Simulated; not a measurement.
# SiO2: the cost of one run

Computed with an electronic-structure code (DFT, PBE, plane-wave PAW, default files, scalar-relativistic, as far as a step names no other, unless a step's input says otherwise).

## (1) The structure to begin with

Symmetry: P2_1, No. 4, monoclinic system. The conventional cell has a = 5.187 Å, b = 8.465 Å, c = 5.227 Å, α = 90.00°, β = 119.22°, γ = 90.00°. Around Si (site symmetry 1) lie 4 O at 1.61 to 1.62 Å. O (site symmetry 1) has 2 Si at 1.62 Å as nearest neighbours. O (site symmetry 1) is surrounded by 2 Si at 1.61 Å.

Structure file:

```cif
data_structure
_symmetry_space_group_name_H-M 'P2_1'
_symmetry_Int_Tables_number 4
_cell_length_a 5.1868
_cell_length_b 8.4647
_cell_length_c 5.2265
_cell_angle_alpha 90.000
_cell_angle_beta 119.216
_cell_angle_gamma 90.000
_cell_volume 200.28
loop_
_atom_site_label
_atom_site_type_symbol
_atom_site_symmetry_multiplicity
_atom_site_Wyckoff_symbol
_atom_site_fract_x
_atom_site_fract_y
_atom_site_fract_z
_atom_site_occupancy
Si1 Si 2 a 0.62242 0.93879 0.35239 1
Si2 Si 2 a 0.28910 0.06358 0.68568 1
O1 O 2 a 0.93863 0.02664 0.52906 1
O2 O 2 a 0.44082 0.01224 0.02641 1
O3 O 2 a 0.56371 0.46511 0.47624 1
O4 O 2 a 0.33352 0.25114 0.66598 1
```

## (2) First run, atoms as given

The input, input.yaml:

```yaml
crystal:
  lattice:
    - [5.186797, 0.0, 0.0]
    - [0.0, 8.464716, 0.0]
    - [-2.551056, 0.0, 4.561638]
  atoms:
    - { symbol: Si, position: [0.622418, 0.93879, 0.352393] }
    - { symbol: Si, position: [0.377582, 0.43879, 0.647607] }
    - { symbol: Si, position: [0.289101, 0.06358, 0.685681] }
    - { symbol: Si, position: [0.710899, 0.56358, 0.314319] }
    - { symbol: O, position: [0.938629, 0.026641, 0.529064] }
    - { symbol: O, position: [0.061371, 0.526641, 0.470936] }
    - { symbol: O, position: [0.440817, 0.012241, 0.026405] }
    - { symbol: O, position: [0.563709, 0.465108, 0.476241] }
    - { symbol: O, position: [0.333517, 0.251141, 0.665983] }
    - { symbol: O, position: [0.559183, 0.512241, 0.973595] }
    - { symbol: O, position: [0.436291, 0.965108, 0.523759] }
    - { symbol: O, position: [0.666483, 0.751141, 0.334017] }
kpoints:
  mp_grid: { grid: [5, 3, 5] }
scf:
  occupations: { method: fermi_dirac, width: 0.02 }
hamiltonian:
  xc: pbe
  pseudopotentials: { kind: paw }
output:
  forces: true
  stress: true
  populations: true
  efg: { quadrupole_moments_barn: { O: -0.02558 }, contact_densities: true }
```

Command:

```
dft run input.yaml --threads 1 --pin off --max-ram 2560MiB --backend cpu --events-out ev --progress --plain --runs-dir out
```

**Question.** How long does this run take on 1 thread of an x86-64 CPU, shared host, and how much memory does it need?

About 15 s, with a peak of 0.52 GiB.
